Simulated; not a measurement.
# NiO2 (P6_3/mmc): reference runs

Aim: a first look at NiO2 with PBE, on the cell as given and on a disturbed one.

Everything below comes from runs of the program. Logs are shortened: lines on timing, memory, paths and dates and some standing lists are left out, and cuts for length are marked.

## 1. The crystal as given

Symmetry: P6_3/mmc, No. 194, hexagonal system. Conventional cell: a = 2.912 Å, b = 2.912 Å, c = 10.555 Å, α = 90.00°, β = 90.00°, γ = 120.00°. Around Ni (site symmetry -3m) lie 6 O at 1.93 Å. O (site symmetry 3m) is surrounded by 3 Ni at 1.93 Å.

The cell comes from a database or a generator and needn't be the stable form of this composition.

## 2. Single point, PBE, collinear spin, ferromagnetic start

The input, input.yaml:

```yaml
crystal:
  lattice:
    - [2.9121517351, 0.0, 0.0]
    - [-1.4560758676, 2.5219973823, 0.0]
    - [0.0, 0.0, 10.55527]
  atoms:
    - { symbol: Ni, position: [0.0, 0.0, 0.5], spin: 1.0 }
    - { symbol: Ni, position: [0.0, 0.0, 0.0], spin: 1.0 }
    - { symbol: O, position: [0.3333333333, 0.6666666667, 0.589079] }
    - { symbol: O, position: [0.3333333333, 0.6666666667, 0.910921] }
    - { symbol: O, position: [0.6666666667, 0.3333333333, 0.410921] }
    - { symbol: O, position: [0.6666666667, 0.3333333333, 0.089079] }
hamiltonian:
  xc: pbe
  pseudopotentials: { kind: paw }
magnetization:
  spin_polarized: true
kpoints:
  mp_grid: { grid: [10, 10, 3] }
scf:
  occupations: { method: fermi_dirac, width: 0.05 }
output:
  forces: true
  stress: true
  eigenvalues: true
```

Potentials or basis: built-in PAW.

Started as:

```console
> dft run input.yaml --threads 2 --pin off --max-ram 5120MiB --backend cpu --events-out ev --progress --plain --runs-dir out
```

Output:

```text
Warning: RAYON_NUM_THREADS=2 ignored (pool sized by the plan → 2); use --threads N
Engine: dft, aarch64-unknown-linux-gnu
Pseudopotentials: kind: paw
Pseudopotential: Ni, paw, valence charge 18, recommended cutoff 420 eV (normal), Ni.paw
Pseudopotential: O, paw, valence charge 6, recommended cutoff 420 eV (normal), O.paw
Functional definition: PBE
  parameter kappa = 0.804
  parameter beta = 0.06672455060314922
  exchange = pbe_x(kappa = kappa, mu = beta*pi^2/3)
  correlation = pbe_c(beta = beta)
Crystal: 6 atoms, lattice volume = 77.523 Å³
Basis set: ecut = 420 eV, 1523 PW (Γ), exchange–correlation on 40×40×144 points (8 copies of the dense FFT grid, shifted against one another)
Bands: 38, of which v1, the nominal top of the filled ones, is band 30 counted from 1 (29 counted from 0)
Symmetry: 24 space group operations
Space group: P63/mmc (ITA 194), of the structure as read, at distance tolerance 4.3e-5 Å
Magnetic group: BNS 194.263 (UNI 1493), of the structure as read, at distance tolerance 4.3e-5 Å
k-points: 28 of 300
Non-local potential: Ni, projectors of the file, l = 0: 3, l = 1: 2, l = 2: 3, l = 3: 1
Non-local potential: O, projectors of the file, l = 0: 2, l = 1: 2, l = 2: 1
PAW form: soft (Blöchl's): semilocal exchange-correlation on the pseudo side does not see the compensation charge
PAW one-centre angular grid: Ni, 590 points (default); XC on 64 Gauss nodes
PAW one-centre angular grid: O, 110 points (default); XC on 64 Gauss nodes
Initial density: superposition of atomic densities (chi_scale 0.1, normalization cell, long waves kept (reshape's long-wave potential 0.29 eV rms))
Starting moments: Σ|m| = 2 μB on 2 of 6 sites
Initial wavefunctions: pseudopotential atomic-orbital guess
Functional: x = pbe(κ = 0.804, μ = 0.2195149727645171), c = pbe(β = 0.06672455060314922)
SCF iter   1: F=—  HF=-13942.610797 eV  |F-HF|=—  |Δ(HF+E_count)|=         —  Δρ=1.62e-1 (↑5.15e-2 ↓1.62e-1)  dr2=2.40e1  dr2_m=3.56e0  M=0.000 μB ∫|m|=0.246 μB  β_m=0.30  ethr=3.10e-3  ⟨swp⟩=6.7  Hψ=8229  notcnv=0
Mixer restart at iter 1: flushing history
preconditioner: auto → Resta (q_TF=auto, 2.614 Å⁻¹)  ε∞=6.7  [insulator: Δε(μ)=0.737 eV  Ē_g=11.763 eV  σ=0.050 eV  W_gap=1.00  n_scr=26 (ndim 8)  ℏωp=28.0 eV  f_vac=0.257  D(μ)=0.00/eV (n_scr^D=0)  ε∞_Penn≈6.7]
spin=Collinear: Resta preconditioning applied to the charge; magnetization (m = ρ↑ − ρ↓) channel mixes plain (no charge-response kernel on spin).
SCF iter   2: F=—  HF=-13943.826216 eV  |F-HF|=—  |Δ(HF+E_count)|=    1.22e0  Δρ=6.87e-2 (↑6.87e-2 ↓5.51e-2)  dr2=1.22e0  dr2_m=1.83e0  M=0.000 μB ∫|m|=0.200 μB  β_m=0.33  ethr=3.10e-3  ⟨swp⟩=4.0  Hψ=5326  notcnv=0  defer=54
SCF iter   3: F=—  HF=-13943.337562 eV  |F-HF|=—  |Δ(HF+E_count)|=   4.89e-1  Δρ=4.84e-2 (↑3.44e-2 ↓4.84e-2)  dr2=1.25e0  dr2_m=8.67e-1  M=0.000 μB ∫|m|=0.166 μB  β_m=0.59  ethr=2.03e-3  ⟨swp⟩=2.5  Hψ=3751  notcnv=0  defer=44
SCF iter   4: F=—  HF=-13943.320670 eV  |F-HF|=—  |Δ(HF+E_count)|=   1.69e-2  Δρ=7.43e-3 (↑7.43e-3 ↓5.83e-3)  dr2=1.17e-1  dr2_m=9.03e-4  M=-0.000 μB ∫|m|=0.045 μB  β_m=0.79  ethr=2.03e-3  ⟨swp⟩=3.0  Hψ=3682  notcnv=0  defer=48
SCF iter   5: F=—  HF=-13943.327056 eV  |F-HF|=—  |Δ(HF+E_count)|=   6.39e-3  Δρ=2.59e-3 (↑2.53e-3 ↓2.59e-3)  dr2=2.12e-2  dr2_m=2.69e-5  M=-0.000 μB ∫|m|=0.007 μB  β_m=0.82  ethr=1.95e-4  ⟨swp⟩=3.1  Hψ=3894  notcnv=0  defer=51
SCF iter   6: F=—  HF=-13943.329733 eV  |F-HF|=—  |Δ(HF+E_count)|=   2.68e-3  Δρ=8.92e-4 (↑8.92e-4 ↓7.71e-4)  dr2=2.44e-3  dr2_m=7.65e-6  M=-0.000 μB ∫|m|=0.001 μB  β_m=0.91  ethr=3.53e-5  ⟨swp⟩=2.0  Hψ=3420  notcnv=0  defer=51
SCF iter   7: F=—  HF=-13943.331963 eV  |F-HF|=—  |Δ(HF+E_count)|=   2.23e-3  Δρ=1.19e-3 (↑1.19e-3 ↓1.17e-3)  dr2=3.25e-3  dr2_m=1.29e-7  M=-0.000 μB ∫|m|=0.000 μB  β_m=0.86  ethr=4.07e-6  ⟨swp⟩=2.0  Hψ=3501  notcnv=0  defer=51
SCF iter   8: F=—  HF=-13943.331619 eV  |F-HF|=—  |Δ(HF+E_count)|=   3.44e-4  Δρ=1.86e-4 (↑1.25e-4 ↓1.86e-4)  dr2=5.35e-5  dr2_m=1.04e-6  M=0.000 μB ∫|m|=0.001 μB  β_m=0.91  ethr=4.07e-6  ⟨swp⟩=2.2  Hψ=3542  notcnv=0  defer=51
SCF iter   9: F=—  HF=-13943.331863 eV  |F-HF|=—  |Δ(HF+E_count)|=   2.44e-4  Δρ=9.72e-5 (↑5.87e-5 ↓9.72e-5)  dr2=1.47e-5  dr2_m=3.34e-7  M=0.000 μB ∫|m|=0.001 μB  β_m=0.96  ethr=8.91e-8  ⟨swp⟩=2.0  Hψ=3038  notcnv=0  defer=51
SCF iter  10: F=—  HF=-13943.331869 eV  |F-HF|=—  |Δ(HF+E_count)|=   6.13e-6  Δρ=2.88e-5 (↑2.88e-5 ↓2.58e-5)  dr2=1.83e-6  dr2_m=3.66e-9  M=0.000 μB ∫|m|=0.000 μB  β_m=0.98  ethr=2.44e-8  ⟨swp⟩=2.0  Hψ=3118  notcnv=0  defer=51
SCF iter  11: F=—  HF=-13943.331869 eV  |F-HF|=—  |Δ(HF+E_count)|=   1.03e-7  Δρ=7.89e-6 (↑7.89e-6 ↓6.69e-6)  dr2=1.27e-7  dr2_m=4.75e-10  M=0.000 μB ∫|m|=0.000 μB  β_m=0.96  ethr=3.05e-9  ⟨swp⟩=1.2  Hψ=2141  notcnv=0  defer=51
SCF iter  12: F=-13943.331869 eV  HF=-13943.331869 eV  |F-HF|=6.97e-9  |Δ(HF+E_count)|=   1.66e-9  Δρ=2.14e-6 (↑1.81e-6 ↓2.14e-6)  dr2=9.19e-9  dr2_m=2.48e-11  M=-0.000 μB ∫|m|=0.000 μB  ethr=1.67e-10  ⟨swp⟩=5.9  Hψ=8722  notcnv=0
SCF 1 converged in 12 iterations: F = -13943.331869 eV  dr2 = 9.19e-9
WARN: the starting moments were not kept: the SCF closed with an absolute magnetisation of 1.0e-5 μB, where they sum to 2 μB in size (2 sites). That is at most 0.1 of that sum. Measured as dr2_m measures the in/out step, that magnetisation stands 4.2e-11 eV from none, at or under the dr2_threshold of 1.0e-7 eV: it is no larger than a step whose dr2_m would equal this threshold. The system may hold no moment; this SCF shows only that its start led to no more than that. To try another start: raise the starting moments (crystal.atoms[].spin, magnetization.per_species, magnetization.initial_magnetization, or on a non-collinear deck that types none of these the spinor_matrix: blocks that start its atoms; where the total moment is fixed, keep their sum and leave initial_magnetization as it is; typed ones take the place of any that the run laid by itself, positive ones on a crystal's lanthanoids without a Hubbard term where scf.initial_density.shell_occupations: [] is typed) or, if the notice of its spin-set hold's release reads "site moments contracting" or "site moments show no strong build", lengthen the hold (scf.mixing.spin_hold: { on: { confirm: 4 } }). Each may lead to a state that holds a moment. A second SCF, from the converged charge density, with the starting moments and any scf.initial_density.shell_occupations laid on it anew, would have followed, and was not run: the deck does not ask for one (magnetization.retry_lost_moments is false, the default). To let it run, set magnetization.retry_lost_moments: true and run the deck again, where that key's refused combinations let it; where memory then withholds it, that run's warning says so.
SCF converged after 12 iterations
Magnetization: -0.0000 μB (30.0000 up, 30.0000 down)
Absolute magnetization: 0.0000 μB (∫|ρ↑−ρ↓|, with the PAW one-centre terms)
Spin contamination: 0.0000 ħ² per cell (⟨S²⟩ above its minimum at these occupations)
Per-site moments (μB) at R_I (Å): [(-2.1962782093859346e-6, 0.7946329827693107), (-2.1962782093906225e-6, 0.7946329827693105), (1.1769029911544826e-6, 0.7946329827693107), (1.1769029911674172e-6, 0.7946329827693105), (1.1769029911347014e-6, 0.7946329827693107), (1.1769029911138504e-6, 0.7946329827693106)]
Free energy (F): -13943.331869 eV
Harris-Foulkes:  -13943.331869 eV  (|F-HF|=6.97e-9)
Internal energy: -13943.331859 eV  (E = F + TS)
E sigma→0 (E₀):  -13943.331864 eV
Entropy (-TS):   -0.000010 eV (-0.002 meV/atom)
Fermi energy:    4.807034 eV
--- Per-component energies (eV) ---
  E_band       = -1164.051728
  E_kinetic    = 1238.098543
  E_local      = -14058.085133  (includes V_loc(G=0)·N_el)
  E_nonlocal   = 1445.540109
  E_hartree    = 5975.967846
  E_xc         = -458.884965
  E_vxc        = -587.403802  (∫ρ·V_xc dr)
  E_paw        = -3869.561438  (= ΣΔE_a)
  E_vpaw       = -1154.155627  (= ΣTr[D̂ρ^β])
  E_aug_tail   = 0.010118  (compensation charges beyond the density's cutoff)
  E_ewald      = -4216.416939
  E_smearing   = -0.000010  (= −TS)
  E_closure    = -0.000000  (closes the sum)
  Σ components = -13943.331869   (vs F -13943.331869, Δ=0.00e0)
--- Forces (eV/Å), atoms counted from 1 ---
  atom   1  Ni     0.00000000    -0.00000000     0.00000000
  atom   2  Ni     0.00000000    -0.00000000     0.00000000
  atom   3  O     -0.00000000     0.00000000    -0.59779193
  atom   4  O     -0.00000000     0.00000000     0.59779193
  atom   5  O      0.00000000    -0.00000000     0.59779193
  atom   6  O      0.00000000    -0.00000000    -0.59779193
  max |Σ_I F_I| component: 4.63e-17 eV/Å
--- Stress (GPa, compression-positive) ---
      -12.415977      -0.000000      -0.000000
       -0.000000     -12.415977       0.000000
       -0.000000       0.000000      -4.399231
  P = ⅓ Tr σ = -9.7437 GPa (-97.437 kbar)
--- Band table (eV; the first three rows and the last of 56) ---
  k-point 0 ↑: bands = ["-99.6189", "-99.6189", "-60.0691", "-60.0691", "-60.0691", "-60.0691", "-59.7365", "-59.7364", "-14.5510", "-14.5266", "-12.4868", "-12.4432", "-0.6510", "-0.6510", "-0.6476", "-0.6476", "-0.5657", "-0.3019", "2.4930", "2.4930", "2.4935", "2.4935", "2.9391", "3.3285", "3.3285", "3.3439", "3.3439", "3.5047", "4.1013", "4.2373", "6.3885", "6.3885", "6.4007", "6.4007", "11.1443", "12.9099", "12.9862", "14.8756"]
  k-point 1 ↑: bands = ["-99.6189", "-99.6189", "-60.0691", "-60.0691", "-60.0691", "-60.0691", "-59.7364", "-59.7364", "-14.5449", "-14.5328", "-12.4758", "-12.4540", "-0.6501", "-0.6501", "-0.6485", "-0.6485", "-0.5044", "-0.3730", "2.4931", "2.4931", "2.4933", "2.4933", "3.0715", "3.3328", "3.3328", "3.3400", "3.3400", "3.3492", "4.1527", "4.2155", "6.3917", "6.3917", "6.3977", "6.3977", "11.3917", "12.0532", "13.8667", "14.5882"]
  k-point 2 ↑: bands = ["-99.6187", "-99.6187", "-60.0720", "-60.0720", "-60.0698", "-60.0698", "-59.7360", "-59.7360", "-14.4419", "-14.4178", "-12.4943", "-12.4528", "-0.7150", "-0.6881", "-0.5772", "-0.5733", "-0.4491", "-0.1963", "2.0982", "2.1124", "2.2480", "2.2517", "3.1055", "3.1829", "3.2331", "3.4893", "3.5017", "3.6807", "4.1596", "4.3090", "6.0922", "6.1253", "6.3262", "6.3392", "11.5592", "13.2118", "13.3250", "15.2921"]
  k-point 27 ↓: bands = ["-99.6162", "-99.6162", "-60.0929", "-60.0929", "-60.0872", "-60.0872", "-59.7318", "-59.7318", "-12.9146", "-12.9045", "-12.7676", "-12.7572", "-0.7539", "-0.7350", "-0.6286", "-0.6051", "-0.1059", "-0.0877", "1.1642", "1.1996", "1.3121", "1.3635", "2.0331", "2.0712", "2.7771", "2.7795", "3.4578", "3.4946", "3.7428", "3.7802", "5.6778", "5.6834", "5.7427", "5.7486", "17.0433", "17.1099", "17.7870", "17.8264"]
```

Run time: 7 s. Hardware: 2 threads of Arm Neoverse V1, shared host; peak memory 0.43 GiB.

Results:

* Free energy: -13943.3319 eV
* Pressure: -9.7 GPa
* Largest force: 0.598 eV/Å
* Band gap on the k mesh: 0.97 eV, indirect (least direct gap 1.27 eV)
* Net moment: 0.00 μB per cell
* Absolute moment: 0.00 μB per cell

Forces on the atoms (eV/Å):
```
Ni   0.000  0.000  0.000
Ni   0.000  0.000  0.000
O    0.000  0.000 -0.598
O    0.000  0.000  0.598
O    0.000  0.000  0.598
O    0.000  0.000 -0.598
```

Levels at points of the mesh, in eV from the valence-band top:
Spin up:
| k point | band 27 | band 28 | band 29 | band 30 | band 31 | band 32 | band 33 | band 34 |
| --- | --- | --- | --- | --- | --- | --- | --- | --- |
| (0.00, 0.00, 0.00) | -0.97 | -0.80 | -0.21 | -0.07 | 2.08 | 2.08 | 2.09 | 2.09 |
| (0.00, -0.50, 0.00) | -1.42 | -1.36 | -0.95 | -0.91 | 1.33 | 1.49 | 2.00 | 2.02 |
Spin down:
| k point | band 26 | band 27 | band 28 | band 29 | band 30 | band 31 | band 32 | band 33 | band 34 | band 35 |
| --- | --- | --- | --- | --- | --- | --- | --- | --- | --- | --- |
| (0.00, 0.00, 0.00) | -0.97 | -0.97 | -0.80 | -0.21 | -0.07 | 2.08 | 2.08 | 2.09 | 2.09 | 6.84 |
| (0.00, -0.50, 0.00) | -1.43 | -1.42 | -1.36 | -0.95 | -0.91 | 1.33 | 1.49 | 2.00 | 2.02 | 11.38 |

Caveat: odd divisions of the mesh miss points on the zone boundary, where band edges often lie, so the gap on the mesh can be too wide; the pressure holds a Pulay correction of +0.7 GPa for the finite cutoff; the starting moments weren't kept. A hybrid or GW would open this gap; PBE tends to underestimate it.

## 3. Single point, PBE, collinear spin, ferromagnetic start (atoms moved at random, drawn with an rms of 0.05 Å)

The input, input.yaml:

```yaml
crystal:
  lattice:
    - [2.9121517351, 0.0, 0.0]
    - [-1.4560758676, 2.5219973823, 0.0]
    - [0.0, 0.0, 10.55527]
  atoms:
    - { symbol: Ni, position: [0.003733, 0.000308, 0.503842], spin: 1.0 }
    - { symbol: Ni, position: [-0.025915, -0.006094, 0.004741], spin: 1.0 }
    - { symbol: O, position: [0.331757, 0.653246, 0.590202] }
    - { symbol: O, position: [0.327841, 0.678639, 0.915864] }
    - { symbol: O, position: [0.666561, 0.323331, 0.411129] }
    - { symbol: O, position: [0.663672, 0.335903, 0.092843] }
hamiltonian:
  xc: pbe
  pseudopotentials: { kind: paw }
magnetization:
  spin_polarized: true
kpoints:
  mp_grid: { grid: [10, 10, 3] }
scf:
  occupations: { method: fermi_dirac, width: 0.05 }
output:
  forces: true
  stress: true
  eigenvalues: true
```

Potentials or basis: built-in PAW.

Started as:

```console
> dft run input.yaml --threads 2 --pin off --max-ram 5120MiB --backend cpu --events-out ev --progress --plain --runs-dir out
```

Output:

```text
Warning: RAYON_NUM_THREADS=2 ignored (pool sized by the plan → 2); use --threads N
Engine: dft, aarch64-unknown-linux-gnu
Pseudopotentials: kind: paw
Pseudopotential: Ni, paw, valence charge 18, recommended cutoff 420 eV (normal), Ni.paw
Pseudopotential: O, paw, valence charge 6, recommended cutoff 420 eV (normal), O.paw
Functional definition: PBE
  parameter kappa = 0.804
  parameter beta = 0.06672455060314922
  exchange = pbe_x(kappa = kappa, mu = beta*pi^2/3)
  correlation = pbe_c(beta = beta)
Crystal: 6 atoms, lattice volume = 77.523 Å³
Basis set: ecut = 420 eV, 1523 PW (Γ), exchange–correlation on 40×40×144 points (8 copies of the dense FFT grid, shifted against one another)
Bands: 38, of which v1, the nominal top of the filled ones, is band 30 counted from 1 (29 counted from 0)
Symmetry: 1 space group operations
Space group: P1 (ITA 1), of the structure as read, at distance tolerance 4.3e-5 Å
Magnetic group: BNS 1.1 (UNI 1), of the structure as read, at distance tolerance 4.3e-5 Å
[... 56 lines left out ...]
  E_ewald      = -4212.861462
  E_smearing   = -0.000012  (= −TS)
  E_closure    = -0.000000  (closes the sum)
  Σ components = -13943.280494   (vs F -13943.280494, Δ=0.00e0)
--- Forces (eV/Å), atoms counted from 1 ---
  atom   1  Ni     0.07056556    -0.52592571    -0.88015899
  atom   2  Ni     0.76505434     0.55595409    -0.10361796
  atom   3  O     -0.04042501     0.34028138    -0.20904955
  atom   4  O     -0.28450964    -0.40874803     0.51685822
  atom   5  O     -0.02992161     0.18473377     1.09272188
  atom   6  O     -0.48076340    -0.14629446    -0.41679729
  max |Σ_I F_I| component: 4.37e-5 eV/Å
--- Stress (GPa, compression-positive) ---
      -11.991769      -0.028295      -0.388478
       -0.028295     -11.967424       0.779080
       -0.388478       0.779080      -4.165681
  P = ⅓ Tr σ = -9.3750 GPa (-93.750 kbar)
--- Band table (eV; the first three rows and the last of 304) ---
  k-point 0 ↑: bands = ["-99.6231", "-99.6162", "-60.0843", "-60.0786", "-60.0641", "-60.0548", "-59.7449", "-59.7294", "-14.5693", "-14.5227", "-12.4886", "-12.4427", "-0.7081", "-0.6633", "-0.6520", "-0.6217", "-0.5674", "-0.3062", "2.4044", "2.4258", "2.4590", "2.4669", "2.9423", "3.3531", "3.3761", "3.3933", "3.4482", "3.5066", "4.1127", "4.2526", "6.3572", "6.3745", "6.3917", "6.4664", "11.1391", "12.8948", "12.9966", "14.8846"]
  k-point 1 ↑: bands = ["-99.6231", "-99.6162", "-60.0843", "-60.0786", "-60.0641", "-60.0548", "-59.7449", "-59.7294", "-14.5669", "-14.5252", "-12.4789", "-12.4523", "-0.7078", "-0.6635", "-0.6520", "-0.6217", "-0.5067", "-0.3764", "2.4045", "2.4261", "2.4590", "2.4671", "3.0705", "3.3356", "3.3580", "3.3891", "3.3954", "3.4503", "4.1575", "4.2354", "6.3576", "6.3755", "6.3906", "6.4662", "11.3847", "12.0520", "13.8663", "14.5939"]
  k-point 2 ↑: bands = ["-99.6229", "-99.6160", "-60.0855", "-60.0815", "-60.0648", "-60.0573", "-59.7445", "-59.7290", "-14.4600", "-14.4145", "-12.4956", "-12.4522", "-0.7336", "-0.6982", "-0.6250", "-0.5469", "-0.4521", "-0.2015", "1.9903", "2.0878", "2.2318", "2.3160", "3.0874", "3.1667", "3.2261", "3.5344", "3.5975", "3.6769", "4.1741", "4.3241", "6.0829", "6.1163", "6.2942", "6.4061", "11.5530", "13.2023", "13.3280", "15.3002"]
  k-point 151 ↓: bands = ["-99.6207", "-99.6137", "-60.1150", "-60.0993", "-60.0812", "-60.0624", "-59.7407", "-59.7251", "-13.0455", "-13.0347", "-12.8105", "-12.7742", "-1.6346", "-1.5845", "0.0244", "0.0397", "0.2133", "0.3092", "1.0157", "1.0737", "1.7582", "1.8042", "2.6397", "2.7065", "2.7778", "2.8571", "2.8991", "2.9891", "3.3881", "3.4099", "5.6788", "5.7741", "6.2874", "6.3003", "15.8803", "16.2318", "16.5027", "16.6099"]
```

Run time: 81 s. Hardware: 2 threads of Arm Neoverse V1, shared host; peak memory 0.8 GiB.

What came out:

```yaml
Free_energy: -13943.2805 eV
Pressure: -9.4 GPa
Largest_force: 1.109 eV/Å
Band_gap_on_the_k_mesh: 0.95 eV, indirect (least direct gap 1.25 eV)
Net_moment: 0.00 μB per cell
Absolute_moment: 0.00 μB per cell
```

Forces in eV/Å, atoms in the order of the input:
```
Ni   0.071 -0.526 -0.880
Ni   0.765  0.556 -0.104
O   -0.040  0.340 -0.209
O   -0.285 -0.409  0.517
O   -0.030  0.185  1.093
O   -0.481 -0.146 -0.417
```

Levels at points of the mesh, in eV from the valence-band top:
Spin up:
```csv
k point,band 26,band 27,band 28,band 29,band 30,band 31,band 32,band 33,band 34,band 35
"(0.00, 0.00, 0.00)",-0.93,-0.88,-0.82,-0.21,-0.07,2.03,2.05,2.07,2.14,6.81
"(0.00, -0.50, 0.00)",-1.45,-1.43,-1.31,-0.96,-0.90,1.31,1.47,1.95,2.05,11.37
"(-0.50, 0.00, 0.00)",-1.51,-1.38,-1.28,-0.94,-0.91,1.31,1.48,1.97,2.04,11.37
"(-0.50, -0.50, 0.00)",-1.46,-1.43,-1.31,-0.94,-0.91,1.32,1.49,1.96,1.98,11.38
```
Spin down:
| k point | band 28 | band 29 | band 30 | band 31 | band 32 | band 33 |
| --- | --- | --- | --- | --- | --- | --- |
| (0.00, 0.00, 0.00) | -0.82 | -0.21 | -0.07 | 2.03 | 2.05 | 2.07 |
| (0.00, -0.50, 0.00) | -1.31 | -0.96 | -0.90 | 1.31 | 1.47 | 1.95 |
| (-0.50, 0.00, 0.00) | -1.28 | -0.94 | -0.91 | 1.31 | 1.48 | 1.97 |
| (-0.50, -0.50, 0.00) | -1.31 | -0.94 | -0.91 | 1.32 | 1.49 | 1.96 |

Caveat: odd divisions of the mesh miss points on the zone boundary, where band edges often lie, so the gap on the mesh can be too wide; the pressure holds a Pulay correction of +0.7 GPa for the finite cutoff; the starting moments weren't kept. A k mesh can miss the band edges.
